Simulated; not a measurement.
## PbS with a Pb vacancy: field gradients at two levels of theory

Cell: a supercell of PbS (rock salt type, Fm-3m) built from a structure deposited in the COD, with the ions relaxed around the defect (PBE).

Space group Fm-3m (No. 225); a = 17.7945 Å.

| site | Wyckoff | site symmetry | x | y | z |
| --- | --- | --- | --- | --- | --- |
| Pb1 | 48h | m.m2 | 0.1636 | 0.1636 | 0.0000 |
| Pb4 | 32f | .3m | 0.3341 | 0.1659 | 0.1659 |
| Pb14 | 24e | 4m.m | 0.5000 | 0.5000 | 0.3331 |
| S27 | 32f | .3m | 0.1672 | 0.1672 | 0.1672 |
| S29 | 24e | 4m.m | 0.5000 | 0.5000 | 0.1705 |
| S31 | 48i | m.m2 | 0.5000 | 0.3323 | 0.3323 |
| S40 | 4b | m-3m | 0.5000 | 0.5000 | 0.5000 |

One atom of each set is listed; the run and its k-mesh use a cell of 53 atoms with edges of 12.58, 12.58, 12.58 Å.

First run. Method: Kohn–Sham DFT, PBE, plane waves and PAW, scalar-relativistic, 420 eV cutoff, Γ-centred 2×2×2 k-points, Fermi–Dirac smearing 0.01 eV, cell charge -2.

```tsv
site	V_zz (10²¹ V/m²)	η
Pb1	-3.27	0.94
Pb4	0.12	0.00
Pb14	-10.06	0.00
S27	0.49	0.00
S29	-4.48	0.00
S31	0.87	0.61
```

Second run. The same atoms and settings, except that the functional is r2SCAN and the cutoff is 500 eV.

**Question.** What does the second run give?

**Answer.** 

```csv
site,V_zz,η,change of V_zz
Pb1,-3.35,0.96,-0.08
Pb4,0.10,0.00,-0.02
Pb14,-10.10,0.00,-0.04
S27,0.46,0.00,-0.03
S29,-4.19,0.00,+0.29
S31,0.88,0.60,+0.01
```

The largest change of V_zz is on S29, from -4.48 to -4.19. In per cent, |V_zz| changes by 0 to +2 on Pb, -6 to +1 on S (all sites that start above 0.5). Sites without a gradient aren't listed.

The defect repeats with the cell of 53 atoms, so it feels its images: sites between two images don't show the values beside a lone defect, and zeros or small values of η there can come from the images' arrangement. A uniform background compensates the cell's charge. Spin–orbit coupling is left out, which by the program's warning shifts gradients at and beside heavy atoms such as Pb by some per cent, and by up to a factor of two.
For the first run: With a gap of 0.5 eV on this mesh, small gradients can still move by 0.1 × 10²¹ V/m² or more as the k-mesh gets denser.
For the second run: With a gap of 0.7 eV on this mesh, small gradients can still move by 0.1 × 10²¹ V/m² or more as the k-mesh gets denser.

Of two timed runs behind this (inputs of 53 atoms), the shorter took 94 s of wall time and the longer 96 s, on 4 threads of Arm Neoverse V2. Launch command: `dft run input.yaml --threads 4 --pin off --max-ram 8192MiB --backend cpu --events-out ev --progress --plain --runs-dir out`. The hosts were shared, and the program was a development build.
